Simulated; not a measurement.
# SiO2 (I-42d): settings compared

Aim: see how the results for SiO2 move with the level of theory and the settings. Levels: BLYP, PBE. Tasks: band structure.

Everything below comes from runs of the program. Logs are shortened: lines on timing, memory, paths and dates and some standing lists are left out, and cuts for length are marked.

### Step 1. Starting point

It takes space group I-42d (No. 122, tetragonal). Conventional cell: a = 4.955 Å, b = 4.955 Å, c = 7.311 Å, α = 90.00°, β = 90.00°, γ = 90.00°. Si (site symmetry -4) is surrounded by 4 O at 1.61 Å. Around O (site symmetry 2) lie 2 Si at 1.61 Å.

The cell comes from a database or a generator and needn't be the stable form of this composition.

### Step 2. Band structure, BLYP

input.yaml reads:

```yaml
crystal:
  lattice:
    - [-2.4772904627, 2.4772904627, 3.6556712422]
    - [2.4772904627, -2.4772904627, 3.6556712422]
    - [2.4772904627, 2.4772904627, -3.6556712422]
  atoms:
    - { symbol: Si, position: [0.75, 0.25, 0.5] }
    - { symbol: Si, position: [0.0, 0.0, 0.0] }
    - { symbol: O, position: [0.875, 0.02821387, 0.65321387] }
    - { symbol: O, position: [0.77821387, 0.125, 0.15321387] }
    - { symbol: O, position: [0.97178613, 0.625, 0.84678613] }
    - { symbol: O, position: [0.375, 0.22178613, 0.34678613] }
hamiltonian:
  xc: blyp
  pseudopotentials: { kind: paw }
kpoints:
  mp_grid: { grid: [8, 8, 8] }
  band_path:
    path:
      - [[0.0, 0.0, 0.0], [0.0, 0.0, 0.5], [-0.2296093669, 0.2296093669, 0.5], [-0.3648046834, 0.3648046834, 0.3648046834], [0.0, 0.0, 0.0], [0.5, 0.5, -0.5], [0.3648046834, 0.6351953166, -0.3648046834], [0.0, 0.5, 0.0], [0.25, 0.25, 0.25], [0.5, 0.5, -0.2296093669], [0.5, 0.5, -0.5]]
      - [[0.0, 0.0, 0.5], [0.25, 0.25, 0.25]]
    npoints: 14
scf:
  occupations: { method: fermi_dirac, width: 0.05 }
  n_extra_bands: 15
output:
  forces: true
  stress: true
  eigenvalues: true
  fatbands: false
```

Potentials or basis: built-in PAW.

Started as:

```
dft run input.yaml --threads 2 --pin off --max-ram 5632MiB --backend cpu --events-out ev --progress --plain --runs-dir out
```

What it wrote:

```text
Warning: RAYON_NUM_THREADS=2 ignored (pool sized by the plan → 2); use --threads N
scf.n_extra_bands = 15 over 16 filled bands (N_el = 32.0): the run solves 31 bands
Engine: dft, aarch64-unknown-linux-gnu
Pseudopotentials: kind: paw
Pseudopotential: Si, paw, valence charge 4, recommended cutoff 420 eV (normal), Si.paw
Pseudopotential: O, paw, valence charge 6, recommended cutoff 420 eV (normal), O.paw
Functional definition: BLYP
  parameter beta = 0.0042
  parameter a = 0.04918
  parameter b = 0.132
  parameter c = 0.2533
  parameter d = 0.349
  exchange = b88_x(beta = beta)
  correlation = lyp_c(a = a, b = b, c = c, d = d)
Crystal: 6 atoms, lattice volume = 89.739 Å³
Basis set: ecut = 420 eV, 1769 PW (Γ), exchange–correlation on 72×72×72 points (8 copies of the dense FFT grid, shifted against one another)
Bands: 31, of which v1, the nominal top of the filled ones, is band 16 counted from 1 (15 counted from 0)
Symmetry: 8 space group operations
Space group: I-42d (ITA 122), of the structure as read, at distance tolerance 4.5e-5 Å
k-points: 59 of 512 (time reversal used)
Non-local potential: Si, projectors of the file, l = 0: 2, l = 1: 2, l = 2: 2
Non-local potential: O, projectors of the file, l = 0: 2, l = 1: 2, l = 2: 1
PAW form: soft (Blöchl's): semilocal exchange-correlation on the pseudo side does not see the compensation charge
PAW frozen core: Si, regenerated for the run's functional, and the local potential with it (the file was generated under x = pbe(κ = 0.804, μ = 0.2195149727645171), c = pbe(β = 0.06672455060314922))
PAW frozen core: O, regenerated for the run's functional, and the local potential with it (the file was generated under x = pbe(κ = 0.804, μ = 0.2195149727645171), c = pbe(β = 0.06672455060314922))
PAW one-centre angular grid: Si, 110 points (default); XC on 64 Gauss nodes
PAW one-centre angular grid: O, 110 points (default); XC on 64 Gauss nodes
Initial density: superposition of atomic densities (neutral atoms: chi_scale 0, normalization atom), corrected by the library's trained network
Initial wavefunctions: pseudopotential atomic-orbital guess
Functional: x = b88, c = lyp
SCF iter   1: F=—  HF=-3563.694917 eV  |F-HF|=—  |Δ(HF+E_count)|=         —  Δρ=1.36e-2  dr2=9.50e-2  ethr=1.77e-3  ⟨swp⟩=6.0  Hψ=10346  notcnv=0  defer=181
preconditioner: auto → none  [insulator: Δε(μ)=6.059 eV  Ē_g=19.642 eV  σ=0.050 eV  W_gap=1.00  n_scr=14 (ndim 8)  ℏωp=22.2 eV  f_vac=0.253  D(μ)=0.00/eV (n_scr^D=0)  ε∞_Penn≈2.3]
SCF iter   2: F=—  HF=-3563.669062 eV  |F-HF|=—  |Δ(HF+E_count)|=   2.59e-2  Δρ=4.35e-3  dr2=1.35e-2  ethr=2.97e-4  ⟨swp⟩=2.1  Hψ=3526  notcnv=0  defer=496
SCF iter   3: F=—  HF=-3563.665220 eV  |F-HF|=—  |Δ(HF+E_count)|=   3.84e-3  Δρ=1.11e-3  dr2=4.03e-4  ethr=4.22e-5  ⟨swp⟩=2.0  Hψ=2422  notcnv=0  defer=496
SCF iter   4: F=—  HF=-3563.665355 eV  |F-HF|=—  |Δ(HF+E_count)|=   1.35e-4  Δρ=7.48e-5  dr2=4.00e-6  ethr=1.26e-6  ⟨swp⟩=2.8  Hψ=2367  notcnv=0  defer=496
SCF iter   5: F=—  HF=-3563.665285 eV  |F-HF|=—  |Δ(HF+E_count)|=   6.98e-5  Δρ=3.00e-5  dr2=3.67e-7  ethr=1.25e-8  ⟨swp⟩=3.0  Hψ=2493  notcnv=0  defer=496
SCF iter   6: F=-3563.665285 eV  HF=-3563.665285 eV  |F-HF|=5.57e-9  |Δ(HF+E_count)|=   2.34e-7  Δρ=3.29e-6  dr2=3.86e-9  ethr=3.13e-10  ⟨swp⟩=11.6  Hψ=10665  notcnv=0
SCF 1 converged in 6 iterations: F = -3563.665285 eV  dr2 = 3.86e-9
NSCF: frozen V_eff on 156 k-points
SCF converged after 6 iterations
Free energy (F): -3563.665285 eV
Harris-Foulkes:  -3563.665285 eV  (|F-HF|=5.57e-9)
Internal energy: -3563.665285 eV  (E = F + TS)
E sigma→0 (E₀):  -3563.665285 eV
Fermi energy:    4.083633 eV
--- Per-component energies (eV) ---
  E_band       = -179.922814
  E_kinetic    = 806.642201
  E_local      = -2355.205732  (includes V_loc(G=0)·N_el)
  E_nonlocal   = 245.070553
  E_hartree    = 873.834572
  E_xc         = -403.790682
  E_vxc        = -467.018648  (∫ρ·V_xc dr)
  E_paw        = -1684.259743  (= ΣΔE_a)
  E_vpaw       = -157.090022  (= ΣTr[D̂ρ^β])
  E_aug_tail   = 0.010717  (compensation charges beyond the density's cutoff)
  E_ewald      = -1046.007085
  E_core_change = 0.039913  (= ΣΔE_core)
  E_smearing   = -0.000000  (= −TS)
  E_closure    = 0.000000  (closes the sum)
  Σ components = -3563.665285   (vs F -3563.665285, Δ=0.00e0)
--- Forces (eV/Å), atoms counted from 1 ---
  atom   1  Si     0.00000000     0.00000000    -0.00000000
  atom   2  Si     0.00000000    -0.00000000     0.00000000
  atom   3  O     -0.27843763     0.00000000     0.00000000
  atom   4  O     -0.00000000    -0.27843763     0.00000000
  atom   5  O     -0.00000000     0.27843763    -0.00000000
  atom   6  O      0.27843763     0.00000000     0.00000000
  max |Σ_I F_I| component: 5.55e-17 eV/Å
--- Stress (GPa, compression-positive) ---
        5.587911       0.000000       0.000000
        0.000000       5.587911       0.000000
        0.000000       0.000000       5.524719
  P = ⅓ Tr σ = 5.5668 GPa (55.668 kbar)
--- Band table (eV; the first three rows and the last of 59) ---
  k-point 0: bands = ["-18.0827", "-16.0171", "-16.0171", "-15.9583", "-8.1104", "-4.4476", "-4.4476", "-4.1855", "-1.4727", "-1.0506", "-0.5649", "-0.5649", "-0.5124", "0.3413", "1.0268", "1.0268", "6.9646", "9.9814", "11.7952", "11.8071", "11.8071", "13.0303", "13.0303", "14.0537", "14.7998", "14.9036", "16.0903", "16.0903", "16.3760", "16.8739", "18.1285"]
  k-point 1: bands = ["-18.0194", "-16.1207", "-16.0210", "-15.9662", "-7.9506", "-4.5859", "-4.3710", "-4.1028", "-1.5150", "-0.9988", "-0.7482", "-0.5724", "-0.5666", "0.3675", "0.9795", "0.9817", "7.2951", "10.1819", "11.2279", "11.6586", "12.4002", "12.7700", "12.9934", "13.8554", "14.6891", "14.7531", "16.2135", "16.3890", "16.9069", "17.0272", "18.3484"]
  k-point 2: bands = ["-17.8347", "-16.3979", "-16.0295", "-15.9872", "-7.5081", "-4.9376", "-4.1683", "-3.9458", "-1.6259", "-1.1118", "-0.8985", "-0.7384", "-0.5316", "0.3861", "0.8585", "0.8740", "8.1540", "10.6440", "10.9043", "11.3768", "12.5363", "12.7031", "13.0622", "13.1137", "14.2596", "14.8632", "16.1687", "16.5388", "17.4080", "17.9512", "18.5535"]
  k-point 58: bands = ["-17.1678", "-17.1678", "-16.0506", "-16.0506", "-5.9833", "-5.9833", "-3.8809", "-3.8809", "-1.4370", "-1.4370", "-1.0298", "-1.0298", "-0.4257", "-0.4257", "0.7126", "0.7126", "9.9720", "9.9720", "11.3489", "11.3489", "12.7776", "12.7776", "13.8610", "13.8610", "14.8134", "14.8134", "15.2812", "15.2812", "17.6774", "17.6774", "19.0614"]
```

Wall time 19 s (2 threads of Arm Neoverse V2, shared host); peak memory 0.46 GiB.

Results:

```
Free energy             : -3563.6653 eV
Pressure                : 5.6 GPa
Largest force           : 0.278 eV/Å
Band gap on the k mesh  : 5.94 eV, direct
Band gap along the path : 5.94 eV, direct
```

Forces in eV/Å, atoms in the order of the input:
```
Si   0.000  0.000  0.000
Si   0.000  0.000  0.000
O   -0.278  0.000  0.000
O    0.000 -0.278  0.000
O    0.000  0.278  0.000
O    0.278  0.000  0.000
```

Levels at the corners of the path, in eV from the valence-band top:
```csv
point,band 14,band 15,band 16,band 17,band 18,band 19
Γ,-0.69,0.00,0.00,5.94,8.95,10.77
X,-0.96,-0.34,-0.34,9.17,9.17,10.33
Y,-1.06,-0.45,-0.45,9.56,9.56,9.69
S,-1.11,-0.63,-0.26,9.18,9.42,9.42
Γ,-0.69,0.00,0.00,5.94,8.95,10.77
Z,-1.45,-0.31,-0.31,8.95,8.95,10.32
S1,-1.11,-0.63,-0.26,9.18,9.42,9.42
N,-0.78,-0.48,-0.14,8.27,8.98,9.81
P,-0.99,-0.44,-0.44,9.55,9.55,9.61
Y1,-1.06,-0.45,-0.45,9.56,9.56,9.69
Z,-1.45,-0.31,-0.31,8.95,8.95,10.32
X,-0.96,-0.34,-0.34,9.17,9.17,10.33
P,-0.99,-0.44,-0.44,9.55,9.55,9.61
```

Caveat: the pressure holds a Pulay correction of +0.6 GPa for the finite cutoff; the PAW data sets come from PBE, with cores solved anew for the run's functional, which leaves a small shift of forces and pressure. As with any semilocal functional, this BLYP gap is likely too small.

### Step 3. Band structure, PBE

input.yaml: that of step 2 with these lines changed.

```diff
@@ -13,4 +13,4 @@
 hamiltonian:
-  xc: blyp
-  pseudopotentials: { kind: paw }
+  xc: pbe
+  pseudopotentials: { kind: paw, source: jth }
 kpoints:
@@ -30 +30,5 @@
   fatbands: false
+  write_density: true
+  write_potential: true
+  elf: true
+  volumetric_format: npy
```

Potentials or basis: JTH PAW.

Started as:

```
dft run input.yaml --threads 2 --pin off --max-ram 5632MiB --backend cpu --events-out ev --progress --plain --runs-dir out
```

Wall time 1.8 min (2 threads of Arm Neoverse V2, shared host); peak memory 1.9 GiB.

Results (log left out):

```
Free energy             : -3548.2297 eV
Pressure                : 2.9 GPa
Largest force           : 0.135 eV/Å
Band gap on the k mesh  : 5.92 eV, direct
Band gap along the path : 5.92 eV, direct
```

Forces on the atoms (eV/Å):
```
Si   0.000  0.000  0.000
Si   0.000  0.000  0.000
O   -0.135  0.000  0.000
O    0.000 -0.135  0.000
O    0.000  0.135  0.000
O    0.135  0.000  0.000
```

Levels at the corners of the path, in eV from the valence-band top:
```
point  band 13  band 14  band 15  band 16  band 17  band 18  band 19  band 20
    Γ    -1.53    -0.69     0.00     0.00     5.92     8.87    10.68    10.68
    X    -0.97    -0.97    -0.33    -0.33     9.15     9.15    10.27    10.27
    Y    -1.07    -1.07    -0.46    -0.46     9.54     9.54     9.66     9.66
    S    -1.41    -1.12    -0.63    -0.26     9.14     9.42     9.42    10.19
    Γ    -1.53    -0.69     0.00     0.00     5.92     8.87    10.68    10.68
    Z    -1.46    -1.46    -0.31    -0.31     8.93     8.93    10.30    10.30
   S1    -1.41    -1.12    -0.63    -0.26     9.14     9.42     9.42    10.19
    N    -1.48    -0.78    -0.48    -0.14     8.22     9.00     9.78    10.27
    P    -1.00    -1.00    -0.44    -0.44     9.48     9.48     9.61     9.61
   Y1    -1.07    -1.07    -0.46    -0.46     9.54     9.54     9.66     9.66
    Z    -1.46    -1.46    -0.31    -0.31     8.93     8.93    10.30    10.30
    X    -0.97    -0.97    -0.33    -0.33     9.15     9.15    10.27    10.27
    P    -1.00    -1.00    -0.44    -0.44     9.48     9.48     9.61     9.61
```

PBE gaps usually lie below the measured ones, often by a third to a half.
